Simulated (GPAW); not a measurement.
# CuPd (Skaergaardite) (Pm-3m) in GPAW: density of states with r2SCAN

Aim: the density of states of CuPd (Skaergaardite) with r2SCAN.

Program: GPAW 26.7.0. These are calculated values, not measurements. Logs are shortened: lines on timing, memory, paths and dates and some standing lists are left out, and cuts for length are marked. The log counts tension as positive stress, the text compression.

## (1) The crystal as given

The structure is cubic, space group Pm-3m (No. 221). Conventional cell: a = 2.988 Å, b = 2.988 Å, c = 2.988 Å, α = 90.00°, β = 90.00°, γ = 90.00°. Pd (site symmetry m-3m) has 8 Cu at 2.59 Å as nearest neighbours. Cu (site symmetry m-3m) has 8 Pd at 2.59 Å as nearest neighbours.

## (2) Density of states, r2SCAN

File run.py:

```python
import numpy as np
from ase import Atoms
from ase.dft.bandgap import bandgap
from ase.io import write
from ase.units import GPa
from gpaw import GPAW, PW

atoms = Atoms(['Pd', 'Cu'],
              cell=[[2.988, 0.0, 0.0],
                    [0.0, 2.988, 0.0],
                    [0.0, 0.0, 2.988]],
              scaled_positions=[[0.5, 0.5, 0.5],
                                [0.0, 0.0, 0.0]],
              pbc=True)

calc = GPAW(mode=PW(600),
            xc='MGGA_X_R2SCAN+MGGA_C_R2SCAN',
            kpts={'size': (9, 9, 9), 'gamma': True},
            occupations={'name': 'methfessel-paxton', 'width': 0.1, 'order': 1},
            nbands=26,
            convergence={'density': 1e-05, 'energy': 1e-05},
            maxiter=150,
            txt='gpaw.txt')
atoms.calc = calc
energy = atoms.get_potential_energy()
forces = atoms.get_forces()
stress = atoms.get_stress()
calc.write('gs.gpw')
write('result.traj', atoms)
print(f'Energy: {energy:.6f} eV')
print('Forces (eV/A):')
print(forces.round(4))
print('Stress (GPa):', (stress / GPa).round(3))
print('Fermi level:', round(calc.get_fermi_level(), 4), 'eV')
print(f'Gap: {bandgap(calc)[0]:.4f} eV, direct: {bandgap(calc, direct=True)[0]:.4f} eV')

dense = calc.fixed_density(kpts={'size': (13, 13, 13), 'gamma': True}, update_fermi_level=True,
                           nbands=37, convergence={'bands': 'CBM+6.0', 'eigenstates': 1e-6}, txt='dos.txt')
ef = dense.get_fermi_level()
dos = dense.dos(shift_fermi_level=False)
energies = np.linspace(ef - 14, ef + 6, 401)
spins = [None]
columns = [energies] + [dos.raw_dos(energies, spin=s, width=0.1) for s in spins]
for symbol, l in [('Cu', 0), ('Cu', 1), ('Cu', 2), ('Pd', 0), ('Pd', 1), ('Pd', 2)]:
    for s in spins:
        columns.append(sum(dos.raw_pdos(energies, a=a.index, l=l, spin=s, width=0.1)
                           for a in atoms if a.symbol == symbol))
np.savetxt('dos.dat', np.array(columns).T, fmt='%.4f')
print('Fermi level on the dense mesh:', round(ef, 4), 'eV')
```

Potentials or basis: GPAW PAW data sets (gpaw-data 1.2.1), pw.

Command:

```console
> OMP_NUM_THREADS=1 python run.py
```

gpaw.txt:

```text
__  _  _
 | _ |_)|_||  |
 |__||  | ||/\| - 26.7.0

Input parameters:
  mode=PW(ecut=600.0),
  convergence={'density': 1e-05, 'energy': 1e-05},
  kpts=MonkhorstPack(size=(9, 9, 9), gamma=True),
  maxiter=150,
  nbands=26,
  occupations=Occupations(name='methfessel-paxton', width=0.1, order=1),
  xc=XC(name='MGGA_X_R2SCAN+MGGA_C_R2SCAN')

Diagonalizing LCAO Hamiltonian
Converting LCAO to pw mode
   .------.
  /|      |
 * |      |
 | |  Pd  |
 | .------.
 |/      /
 Cu-----*

Atoms  # Å, Bohr magnetons
|   | symbol |        x |        y |        z |    initial magnetic moments |
|---|--------|----------|----------|----------|-----------------------------|
| 0 |     Pd | 1.494000 | 1.494000 | 1.494000 | ( 0.0000,  0.0000,  0.0000) |
| 1 |     Cu | 0.000000 | 0.000000 | 0.000000 | ( 0.0000,  0.0000,  0.0000) |

Unit cell  # Å
| periodic |        x |        y |        z |  lengths |    angles |
|----------|----------|----------|----------|----------|-----------|
|      yes | 2.988000 | 0.000000 | 0.000000 | 2.988000 | 90.000000 |
|      yes | 0.000000 | 2.988000 | 0.000000 | 2.988000 | 90.000000 |
|      yes | 0.000000 | 0.000000 | 2.988000 | 2.988000 | 90.000000 |

Number of symmetries: 48
Symmetry operations  # r_c * U_cc + t_c -> r_c
|    | kind |            matrix            |
|----|------|------------------------------|
|  0 |  E   |  1, 0, 0,  0, 1, 0,  0, 0, 1 |
|  1 |  σ   |  1, 0, 0,  0, 1, 0,  0, 0,-1 |
|  2 |  σ   |  1, 0, 0,  0, 0, 1,  0, 1, 0 |
|  3 |  C4  |  1, 0, 0,  0, 0, 1,  0,-1, 0 |
|  4 |  C4  |  1, 0, 0,  0, 0,-1,  0, 1, 0 |
|  5 |  σ   |  1, 0, 0,  0, 0,-1,  0,-1, 0 |
|  6 |  σ   |  1, 0, 0,  0,-1, 0,  0, 0, 1 |
|  7 |  C2  |  1, 0, 0,  0,-1, 0,  0, 0,-1 |
|  8 |  σ   |  0, 1, 0,  1, 0, 0,  0, 0, 1 |
|  9 |  C2  |  0, 1, 0,  1, 0, 0,  0, 0,-1 |
| 10 |  C3  |  0, 1, 0,  0, 0, 1,  1, 0, 0 |
| 11 |  S6  |  0, 1, 0,  0, 0, 1, -1, 0, 0 |
| 12 |  S6  |  0, 1, 0,  0, 0,-1,  1, 0, 0 |
| 13 |  C3  |  0, 1, 0,  0, 0,-1, -1, 0, 0 |
| 14 |  C4  |  0, 1, 0, -1, 0, 0,  0, 0, 1 |
| 15 |  S4  |  0, 1, 0, -1, 0, 0,  0, 0,-1 |
| 16 |  C3  |  0, 0, 1,  1, 0, 0,  0, 1, 0 |
| 17 |  S6  |  0, 0, 1,  1, 0, 0,  0,-1, 0 |
| 18 |  σ   |  0, 0, 1,  0, 1, 0,  1, 0, 0 |
| 19 |  C4  |  0, 0, 1,  0, 1, 0, -1, 0, 0 |
| 20 |  C2  |  0, 0, 1,  0,-1, 0,  1, 0, 0 |
| 21 |  S4  |  0, 0, 1,  0,-1, 0, -1, 0, 0 |
| 22 |  S6  |  0, 0, 1, -1, 0, 0,  0, 1, 0 |
| 23 |  C3  |  0, 0, 1, -1, 0, 0,  0,-1, 0 |
| 24 |  S6  |  0, 0,-1,  1, 0, 0,  0, 1, 0 |
| 25 |  C3  |  0, 0,-1,  1, 0, 0,  0,-1, 0 |
| 26 |  C4  |  0, 0,-1,  0, 1, 0,  1, 0, 0 |
| 27 |  σ   |  0, 0,-1,  0, 1, 0, -1, 0, 0 |
| 28 |  S4  |  0, 0,-1,  0,-1, 0,  1, 0, 0 |
| 29 |  C2  |  0, 0,-1,  0,-1, 0, -1, 0, 0 |
| 30 |  C3  |  0, 0,-1, -1, 0, 0,  0, 1, 0 |
| 31 |  S6  |  0, 0,-1, -1, 0, 0,  0,-1, 0 |
| 32 |  C4  |  0,-1, 0,  1, 0, 0,  0, 0, 1 |
| 33 |  S4  |  0,-1, 0,  1, 0, 0,  0, 0,-1 |
| 34 |  S6  |  0,-1, 0,  0, 0, 1,  1, 0, 0 |
| 35 |  C3  |  0,-1, 0,  0, 0, 1, -1, 0, 0 |
| 36 |  C3  |  0,-1, 0,  0, 0,-1,  1, 0, 0 |
| 37 |  S6  |  0,-1, 0,  0, 0,-1, -1, 0, 0 |
| 38 |  σ   |  0,-1, 0, -1, 0, 0,  0, 0, 1 |
| 39 |  C2  |  0,-1, 0, -1, 0, 0,  0, 0,-1 |
| 40 |  σ   | -1, 0, 0,  0, 1, 0,  0, 0, 1 |
| 41 |  C2  | -1, 0, 0,  0, 1, 0,  0, 0,-1 |
| 42 |  C2  | -1, 0, 0,  0, 0, 1,  0, 1, 0 |
| 43 |  S4  | -1, 0, 0,  0, 0, 1,  0,-1, 0 |
| 44 |  S4  | -1, 0, 0,  0, 0,-1,  0, 1, 0 |
| 45 |  C2  | -1, 0, 0,  0, 0,-1,  0,-1, 0 |
| 46 |  C2  | -1, 0, 0,  0,-1, 0,  0, 0, 1 |
| 47 |  i   | -1, 0, 0,  0,-1, 0,  0, 0,-1 |

BZ-sampling:
  Number of BZ points: 729
  Number of IBZ points: 35

  Monkhorst-Pack size: [9, 9, 9]
  Monkhorst-Pack shift: [0, 0, 0]

K-points  # in reciprocal-cell coordinates
|     |                                coordinates |     weight |
|-----|--------------------------------------------|------------|
|   0 | (  0.00000000,   0.00000000,   0.00000000) | 0.00137174 |
|   1 | (  0.11111111,   0.00000000,   0.00000000) | 0.00823045 |
|   2 | (  0.11111111,   0.11111111,   0.00000000) | 0.01646091 |
|   3 | (  0.11111111,   0.11111111,   0.11111111) | 0.01097394 |
|   4 | (  0.22222222,   0.00000000,   0.00000000) | 0.00823045 |
|   5 | (  0.22222222,   0.11111111,   0.00000000) | 0.03292181 |
|   6 | (  0.22222222,   0.11111111,   0.11111111) | 0.03292181 |
|   7 | (  0.22222222,   0.22222222,   0.00000000) | 0.01646091 |
|   8 | (  0.22222222,   0.22222222,   0.11111111) | 0.03292181 |
|   9 | (  0.22222222,   0.22222222,   0.22222222) | 0.01097394 |
| ... |                                            |            |
|  34 | (  0.44444444,   0.44444444,   0.44444444) | 0.01097394 |

Plane wave coefficients: 905
Cutoff: 600.0 eV

Spin-components: 1 (collinear spins)
Bands:           26
Projectors:      12
Spin-degeneracy: 2
Datatype:        complex128

Parallelization:
  kpt:    1
  domain: 1
  band:   1

Density:
  Valence electrons: 27.0
  Components: 1
  Grid points: [18 18 18]
  Charge: 0.0  # |e|

Potential:
  Grid points: [18 18 18]

species:
  Pd:
    name:    Palladium
    Z:       46.0
    valence: 16
    core:    30
    charge:  0.0  # [|e|]
    compensation charges:
      type: gauss
      rc: 0.38  # [Å]
      lmax: 2
    cutoffs:
      filter: 2.38  # [Å]
      core: 2.28  # [Å]
    projectors
    | kind |    occ | energy [eV] | rcut [Å] |
    |------|--------|-------------|----------|
    |   5s |  0.000 |      -3.315 |    1.228 |
    |   4p |  6.000 |     -51.209 |    1.360 |
    |   5p |  0.000 |      -0.314 |    1.360 |
    |   4d | 10.000 |      -4.047 |    1.228 |
    |    s |        |      23.896 |    1.228 |
    |    d |        |      23.165 |    1.228 |

    Using partial waves for Pd as LCAO basis

  Cu:
    name:    Copper
    Z:       29.0
    valence: 11
    core:    18
    charge:  0.0  # [|e|]
    compensation charges:
      type: gauss
      rc: 0.33  # [Å]
      lmax: 2
    cutoffs:
      filter: 2.06  # [Å]
      core: 2.43  # [Å]
    projectors
    | kind |    occ | energy [eV] | rcut [Å] |
    |------|--------|-------------|----------|
    |   4s |  1.000 |      -4.609 |    1.164 |
    |   4p |  0.000 |      -0.698 |    1.164 |
    |   3d | 10.000 |      -5.039 |    1.058 |
    |    s |        |      22.603 |    1.164 |
    |    p |        |      26.513 |    1.164 |
    |    d |        |      22.172 |    1.058 |

    Using partial waves for Cu as LCAO basis

Reference energy: -182248.942559  # eV

eigensolver:
  PPCG
  Converge bands: occupied
  niter=2

density mixing:
  MSR1-Mixer
  Pratt-step length: 0.05
  Maximum mixing coefficient: 0.75
  Old densities: 10
  SVD Regularization: 0.005
  Good broyden scale: 1.0
  Trust region scale: 1.0
  Backstep threshold: 4.0
  History deletion threshold: 6.0
  Fourier metric: weight=20.0, sigma=0.015

occupation numbers:
  Methfessel-Paxton:
    width: 0.1000  # eV
    order: 1

poisson solver:
  ecut: 4800.0  # eV

xc functional:
  name: MGGA_X_R2SCAN+MGGA_C_R2SCAN with 2 nearest neighbor stencil

convergence criteria:
- Maximum integral of absolute [dens]ity change: 1e-05 electrons / valence electron
- Maximum [total energy] change in last 3 cyles: 1e-05 eV / valence electron
- Maximum integral of absolute [eigenst]ate change: 4e-08 eV^2 / valence electron
maximum number of iterations: 150

SCF iterations
|iter     | |      energy | eigst |  dens |
|---------|-|-------------|-------|-------|
|iter:   1| |  -32.484470 | +0.00 |       |
|iter:   2| |  -27.583418 | -1.39 | -0.95 |
|iter:   3| |  -27.143954 | -2.11 | -1.14 |
|iter:   4| |  -26.971675 | -2.05 | -1.35 |
|iter:   5| |  -26.974454 | -2.90 | -1.82 |
|iter:   6| |  -26.977642 | -2.91 | -1.97 |
|iter:   7| |  -26.981116 | -3.12 | -2.36 |
|iter:   8| |  -26.980280 | -4.76 | -2.73 |
|iter:   9| |  -26.980278 | -6.26 | -3.55 |
|iter:  10| |  -26.980249c| -5.89 | -3.46 |
|iter:  11| |  -26.980250c| -7.26 | -3.90 |
|iter:  12| |  -26.980249c| -7.47c| -4.86 |
|iter:  13| |  -26.980250c| -8.41c| -4.75 |
|iter:  14| |  -26.980250c| -9.69c| -6.00c|

Converged in 14 steps
Energy contributions relative to reference atoms: (reference = -182248.942559)

Energy contributions:
  Kinetic:           3.451064
  Coulomb:          -8.260323
  Zero:             -0.170213
  External:          0.000000
  Xc:              -21.999963
  Entropy:          -0.001221
  Spinorbit:         0.000000
  ----------------------------
  Free energy:     -26.980657
  Extrapolated:    -26.980250

dipole moment: (-6.428063, -6.428063, -6.428063)  # |e|*Ang

Fermi level: 8.184
Eigenvalues  # (at kpt = [0.000, 0.000, 0.000])
| band index |      eig [eV] | occ [0-2] |
|------------|---------------|-----------|
|          0 |       -42.751 |     2.000 |
|        ... |               |           |
|          6 |         5.724 |     2.000 |
|          7 |         5.724 |     2.000 |
|          8 |         5.724 |     2.000 |
|          9 |         7.029 |     2.000 |
|         10 |         7.029 |     2.000 |
|         11 |         8.061 |     2.071 |
[... 8 lines left out ...]
|         20 |        29.264 |     0.000 |
|         21 |        31.662 |     0.000 |
|        ... |               |           |
|         25 |        38.577 |     0.000 |

No gap
No difference between direct/indirect transitions

Forces  # eV/Ang
|        x |        y |        z |
|----------|----------|----------|
|  0.00000 | -0.00000 |  0.00000 |  # Pd   0
| -0.00000 |  0.00000 | -0.00000 |  # Cu   1

Stress tensor  # eV/Ang^3
|         x |         y |         z |
|-----------|-----------|-----------|
| -0.002036 |  0.000000 |  0.000000 |
|  0.000000 | -0.002036 |  0.000000 |
|  0.000000 |  0.000000 | -0.002036 |

# Writing to gs.gpw (mode='')
```

Wall time 1.8 min (1 thread of Intel Xeon at 2.70GHz, shared host); peak memory 0.38 GiB.

What came out:

```yaml
Free_energy: -26.9807 eV
Pressure: 0.3 GPa
Band_gap_on_the_k_mesh: none (metal or under the smearing width)
Density_of_states_at_the_Fermi_level: 1.54 states/eV per cell
```

States per cell in windows of 0.5 eV (zero at the Fermi level; states under -8 eV left out):
| from (eV) | total |
| --- | --- |
| -8.0 | 0.02 |
| -7.5 | 0.06 |
| -7.0 | 0.08 |
| -6.5 | 0.10 |
| -6.0 | 0.17 |
| -5.5 | 0.36 |
| -5.0 | 0.80 |
| -4.5 | 1.23 |
| -4.0 | 1.80 |
| -3.5 | 2.19 |
| -3.0 | 2.29 |
| -2.5 | 2.00 |
| -2.0 | 1.49 |
| -1.5 | 4.13 |
| -1.0 | 2.05 |
| -0.5 | 2.15 |
| 0.0 | 0.30 |
| 0.5 | 0.19 |
| 1.0 | 0.22 |
| 1.5 | 0.30 |
| 2.0 | 0.27 |
| 2.5 | 0.27 |
| 3.0 | 0.25 |
| 3.5 | 0.21 |
| 4.0 | 0.24 |
| 4.5 | 0.19 |
| 5.0 | 0.15 |
| 5.5 | 0.12 |

Caveat: with these Cu and Au data sets, volumes or pressures lay over 1.5 % or 2 GPa off other programs in two to four cells of ten; this smearing can pin the Fermi level at a band edge; the PAW data sets were made with another functional, which shifts forces and pressure a little.
